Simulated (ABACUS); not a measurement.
A run of ABACUS 3.10.1:

The input INPUT:

```
INPUT_PARAMETERS
suffix              GaSe
calculation         scf
basis_type          pw
pseudo_dir          ./
symmetry            1
dft_functional      pbesol
ecutwfc             40
pseudo_rcut         10
nspin               1
nbands              36
ks_solver           dav
smearing_method     fd
smearing_sigma      0.00367493
scf_thr             1e-08
scf_nmax            100
mixing_type         broyden
mixing_beta         0.7
cal_force           1
cal_stress          1
ecutrho             320
out_chg             1
out_pot             2
out_elf             0
kpar                4
```

STRU

```
ATOMIC_SPECIES
Se 78.9710 se_pbesol_v1.uspp.F.UPF
Ga 69.7230 ga_pbesol_v1.4.uspp.F.UPF

LATTICE_CONSTANT
1.8897261246

LATTICE_VECTORS
1.8870902652 1.0895120726 8.7046986292
-1.8870902652 1.0895120726 8.7046986292
0.0000000000 -2.1790241452 8.7046986292

ATOMIC_POSITIONS
Direct

Se
0.0
2
0.5759746700 0.5759746700 0.5759746700 1 1 1
0.7576723700 0.7576723700 0.7576723700 1 1 1

Ga
0.0
2
0.9535395200 0.9535395200 0.9535395200 1 1 1
0.0468134400 0.0468134400 0.0468134400 1 1 1
```

File KPT:

```
K_POINTS
0
Gamma
6 6 6 0 0 0
```

Potentials or basis: GBRV ultrasoft 1.5 PBEsol, plane waves.

Launch:

```bash
$ OMP_NUM_THREADS=1 mpirun -np 4 abacus > log
```

Hardware: 4 MPI ranks on AMD EPYC 9R45 96-Core Processor (Zen 5), with other jobs on the host.

Q: Estimate the wall time of this run.

A: Wall time 55 s on 4 MPI ranks on AMD EPYC 9R45 96-Core Processor (Zen 5), on a shared host, peak memory 1.8 GiB a rank. Counts: scf iterations 10, k points 32, bands 36, ranks 4.
